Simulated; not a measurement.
Set up this calculation, as the native input.

```
Task                : single point
Functional          : PBE
Potentials or basis : built-in PAW
Cutoff              : 420 eV (not typed: the program's choice for these potentials)
k mesh              : 8 × 8 × 8
Occupations         : gaussian, width 0.028 eV
Spin                : collinear spin, ferromagnetic start
Starting moments    : [1.0, 0.0] μB
```

Crystal: YbAs.

```xyz
2
Lattice="0.0000 2.8490 2.8490 2.8490 0.0000 2.8490 2.8490 2.8490 0.0000" Properties=species:S:1:pos:R:3 pbc="T T T"
Yb    0.0000    0.0000    0.0000
As    2.8490    2.8490    2.8490
```

One way to write it, as run:

input.yaml

```yaml
crystal:
  lattice:
    - [0.0, 2.849, 2.849]
    - [2.849, 0.0, 2.849]
    - [2.849, 2.849, 0.0]
  atoms:
    - { symbol: Yb, position: [0.0, 0.0, 0.0], spin: 1.0 }
    - { symbol: As, position: [0.5, 0.5, 0.5] }
hamiltonian:
  xc: pbe
  pseudopotentials: { kind: paw }
magnetization:
  spin_polarized: true
kpoints:
  mp_grid: { grid: [8, 8, 8] }
scf:
  occupations: { method: gaussian, width: 0.028 }
output:
  forces: true
  stress: true
  eigenvalues: true
```

Potentials or basis: built-in PAW.

Command:

```bash
$ dft run input.yaml --threads 2 --pin off --max-ram 5632MiB --backend cpu --events-out ev --progress --plain --runs-dir out
```

It gave:

```yaml
Pressure: 3.6 GPa
Band_gap_on_the_k_mesh: none (metal or under the smearing width)
Net_moment: 0.17 μB per cell
Absolute_moment: 0.17 μB per cell
Site_moments: Yb +0.15; As +0.01 μB
```

Caveat: spin-orbit coupling is left out, which moves the levels of the heavy elements; without U or exact exchange the f levels are misplaced, which can close gaps and shift moments and volumes.

It took 4 s on 2 threads of Arm Neoverse V1 (shared host), peak memory 0.39 GiB.
